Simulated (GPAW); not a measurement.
TaRu:

```
CELL_PARAMETERS angstrom
3.05300 0.00000 0.00000
0.00000 3.05300 0.00000
0.00000 0.00000 3.38900
ATOMIC_POSITIONS crystal
Ta 0.50000 0.50000 0.50000
Ru 0.00000 0.00000 0.00000
```

Base run:

| Property | Result |
| --- | --- |
| Program | GPAW 26.7.0 |
| Functional | PBEsol |
| Potentials or basis | PAW data sets generated in the run's folder for this functional |
| Cutoff | 600 eV |
| Basis | pw |
| k mesh | 7 × 7 × 6 |
| Occupations | fermi-dirac, width 0.05 eV |
| Spin | no spin polarisation |

Its results: pressure -5.7 GPa.

The run is repeated on the same cell with these changes: functional from PBEsol to LDA; potentials or basis from PAW data sets generated in the run's folder for this functional to the program's PAW data sets (release 1.2.1) made for this functional. What comes out?

Pressure -11.6 GPa.

Wall times with 2 atoms in the input: LDA band structure, 37 s; PBEsol band structure, 41 s. They ran on one thread of Arm Neoverse V2. This isn't a like-for-like benchmark. The hosts were shared with other jobs, which can slow a run.
